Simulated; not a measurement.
Point defect: Ga on a Zn site in ZnS

Theory: DFT PBE, scalar-relativistic, plane waves, PAW. Settings: 420 eV cutoff, 2×2×2 k-mesh, Gaussian smearing of 0.01 eV, collinear spin in charge 0 alone.

Host crystal, relaxed:

```xyz
8
Lattice="3.8462 0.0000 0.0000 -1.9231 3.3309 0.0000 0.0000 0.0000 12.5887" Properties=species:S:1:pos:R:3 pbc="T T T"
Zn    1.9231    1.1103    9.4420
Zn    0.0000    2.2206    3.1477
Zn    0.0000    0.0000    6.2954
Zn    0.0000    0.0000    0.0011
S     1.9231    1.1103   11.8033
S     0.0000    2.2206    5.5090
S     0.0000    0.0000    8.6517
S     0.0000    0.0000    2.3574
```

Supercell of 32 atoms, rows in host cell vectors: 0 -2 0; -2 0 0; 0 0 -1. Atoms relax at the host's cell, keeping the symmetry that the supercell leaves at the site. The cell is small, so energies carry finite-size errors of tenths of an eV. The host's Kohn–Sham gap is 2.05 eV. Atoms are taken from and returned to the elements' standard states. Charged cells are corrected for image charges with the computed static dielectric tensor (mean 9.3) and aligned with the host's potential at far atoms (alignment terms reach 0.04 eV; the program doubts the alignment in some charges, where it is up to 0.04 eV). No band-filling term is added, and the Fermi level counts from the host's valence band top.

Defect: Ga on a Zn site at (0.667, 0.333, 0.750) of the host cell.

What is the formation energy of the neutral defect?

1.45 eV.

Does the neutral defect carry a moment, and how do its surroundings relax?

It changes the cell's moment by 0.25 μB (a fraction, from partly filled bands). The nearest neighbours before are 4 S at 2.36 Å; after relaxation the atoms near the site are 3 S at 2.42 Å, 1 S at 2.44 Å; the largest move is 0.08 Å.

Charges +1, 0, -1 were computed. Which is stable where in the gap?

Among the charges computed the stable one is +1 at the valence band top and stays so across the gap. In charge 0 the extra carrier would gain by moving to a band edge of the host, so it isn't bound in the gap. In charge 0 the cell has partly filled bands: a level of the defect may be part filled, the carrier may sit in the host's bands, or levels may cross between the k points, so transitions that involve it are doubtful. Other sites of the defect weren't tried. Levels between neighbouring charges: (+1/0) 2.06 eV, (0/-1) 2.70 eV.

Time and hardware: 7 of the runs behind this (inputs of 2 to 32 atoms) took 10 s to 2.6 min of wall time each (median 28 s), on 1 to 10 threads of Intel Xeon Platinum 8259CL (Skylake/Cascade Lake) or virtual AMD Turin (Zen 5), where recorded. Among them: PBE single point, 13 s on 4 threads; PBE relaxation (3 runs), 45 s to 2.6 min each on 4 threads. Launch command of the longest: `dft run input.yaml --threads 4 --pin off --max-ram 10240MiB --backend cpu --events-out ev --progress --plain --runs-dir out`. This isn't a like-for-like benchmark. Some machines were shared with other jobs. The program was a development build.
